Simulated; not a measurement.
A run of the program is set up as follows.

The input input.yaml:

```yaml
crystal:
  lattice:
    - [4.1014, 0.0, 0.0]
    - [-2.0507, 3.5519165911, 0.0]
    - [0.0, 0.0, 5.4405]
  atoms:
    - { symbol: Pt, position: [0.0, 0.0, 0.5] }
    - { symbol: Pt, position: [0.0, 0.0, 0.0] }
    - { symbol: Sn, position: [0.6666666667, 0.3333333333, 0.75] }
    - { symbol: Sn, position: [0.3333333333, 0.6666666667, 0.25] }
hamiltonian:
  xc: pbesol
  pseudopotentials: { kind: paw }
  dispersion: d4
kpoints:
  mp_grid: { grid: [8, 8, 5] }
scf:
  occupations: { method: fermi_dirac, width: 0.05 }
output:
  forces: true
  stress: true
  eigenvalues: true
relax:
  f_tol: 0.01
  max_steps: 40
  cell: { stress_tol: 0.05 }
```

Potentials or basis: built-in PAW.

The run is started by

```sh
$ dft run input.yaml --threads 2 --pin off --max-ram 5632MiB --backend cpu --events-out ev --progress --plain --runs-dir out
```

Q: Predict the relaxed volume.

A: 19.70 Å³/atom.

Q: Predict the band gap on the k mesh.

A: None (metal or under the smearing width).

Q: What does it give for the relaxed cell?

A: a = 4.099 Å, b = 4.099 Å, c = 5.418 Å, α = 90.00°, β = 90.00°, γ = 120.00°.

The path:
```
step  energy change (eV)  largest force (eV/Å)  volume (Å³)
   1              0.0000                0.0000        79.26
   2             -0.0021                0.0000        78.82
   3             -0.0021                0.0000        78.81
   4             -0.0018                0.0000        78.81
```

Caveat: the plane-wave basis is chosen anew once the cell has moved, so the energies of steps on either side of that aren't comparable; pairwise dispersion overbinds metals, which lowers pressure and volume; the PAW data sets come from PBE, with cores solved anew for the run's functional, which leaves a small shift of forces and pressure. The run has no spin-orbit coupling, so splittings on Pt are missing.
